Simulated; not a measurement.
A relaxation computed with an electronic-structure code, from input to last step.

```yaml
crystal:
  lattice:
    - [5.036920052, 0.0, -2.4065e-06]
    - [0.0, 3.1007329323, 0.0]
    - [-0.0036415373, 0.0, 5.3665231075]
  atoms:
    - { symbol: Al, position: [0.000748676, 0.5, 0.6674181595] }
    - { symbol: Ga, position: [0.4990800352, 0.5, 0.3349842872] }
    - { symbol: Ga, position: [0.4989935759, 0.0, 0.8314609988] }
    - { symbol: Ga, position: [0.9998139887, 0.0, 0.1661388886] }
    - { symbol: "N", position: [0.1195961358, 0.5, 0.3400889126] }
    - { symbol: "N", position: [0.1176364272, 0.0, 0.826386976] }
    - { symbol: "N", position: [0.6203636144, 0.0, 0.1661874431] }
    - { symbol: "N", position: [0.6313675567, 0.5, 0.667335334] }
basis:
  ecutwfc: 420
kpoints:
  mp_grid: { grid: [6, 8, 6] }
hamiltonian:
  xc: pbesol
scf:
  occupations: { method: gaussian, width: 0.02 }
output:
  forces: true
  stress: true
  eigenvalues: true
relax:
  adjacent_minimum: "off"
  f_tol: 0.01
  max_steps: 30
  cell: { stress_tol: 0.1, fix: [volume] }
```

```bash
dft run input.yaml --threads 2 --pin off --max-ram 5120MiB --backend cpu --events-out ev --progress --plain --runs-dir out
```

All numbers below come from DFT PBEsol, scalar-relativistic, plane waves, PAW.

The volume is held at 0.94 times that of the relaxed cell.

Of 4 frames 3 are shown, positions in Å and forces in eV/Å; the SCF threshold varies from step to step. Steps run on the plane waves of an earlier cell, with a Pulay correction in the pressure. The basis is chosen afresh for the last frame, the zero of the energies, and at times for earlier ones too; energy and pressure step there, also at an unchanged geometry.

```xyz
8
Lattice="5.0369 0.0000 0.0000 0.0000 3.1007 0.0000 -0.0036 0.0000 5.3665" Properties=species:S:1:pos:R:3:forces:R:3 pbc="T T T" step=1 free_energy_over_end_meV_per_atom=0.01 pressure_GPa=13.54
Al    0.0013    1.5504    3.5817    0.0120    0.0000    0.0133
Ga    2.5126    1.5504    1.7977   -0.0120    0.0000    0.0126
Ga    2.5104    0.0000    4.4621   -0.0260    0.0000   -0.0131
Ga    5.0354    0.0000    0.8916    0.0027    0.0000   -0.0161
N     0.6012    1.5504    1.8251   -0.0029    0.0000    0.0085
N     0.5895    0.0000    4.4348   -0.0054    0.0000   -0.0062
N     3.1241    0.0000    0.8918    0.0070    0.0000   -0.0052
N     3.1777    1.5504    3.5813    0.0246    0.0000    0.0063
8
Lattice="5.0365 0.0000 -0.0001 0.0000 3.1010 0.0000 -0.0038 0.0000 5.3664" Properties=species:S:1:pos:R:3:forces:R:3 pbc="T T T" step=2 free_energy_over_end_meV_per_atom=0.00 pressure_GPa=13.54
Al    0.0020    1.5505    3.5820    0.0011    0.0000    0.0044
Ga    2.5122    1.5505    1.7981   -0.0037    0.0000    0.0031
Ga    2.5096    0.0000    4.4614   -0.0115    0.0000   -0.0038
Ga    5.0348    0.0000    0.8911   -0.0014    0.0000   -0.0059
N     0.6007    1.5505    1.8251    0.0004    0.0000    0.0057
N     0.5892    0.0000    4.4346   -0.0003    0.0000   -0.0051
N     3.1235    0.0000    0.8916    0.0053    0.0000   -0.0018
N     3.1782    1.5505    3.5815    0.0103    0.0000    0.0033
8
Lattice="5.0364 0.0000 -0.0002 0.0000 3.1011 0.0000 -0.0039 0.0000 5.3664" Properties=species:S:1:pos:R:3:forces:R:3 pbc="T T T" step=4 free_energy_over_end_meV_per_atom=0.00 pressure_GPa=13.54
Al    0.0020    1.5506    3.5821   -0.0022    0.0000   -0.0004
Ga    2.5121    1.5506    1.7982   -0.0007    0.0000   -0.0001
Ga    2.5090    0.0000    4.4611   -0.0019    0.0000   -0.0002
Ga    5.0348    0.0000    0.8907   -0.0013    0.0000   -0.0001
N     0.6007    1.5506    1.8253    0.0014    0.0000    0.0003
N     0.5889    0.0000    4.4343    0.0023    0.0000   -0.0001
N     3.1235    0.0000    0.8914    0.0010    0.0000    0.0002
N     3.1785    1.5506    3.5817    0.0014    0.0000    0.0005
```

The run took 68 s on 2 threads of Arm Neoverse V2 (shared host), peak memory 0.52 GiB.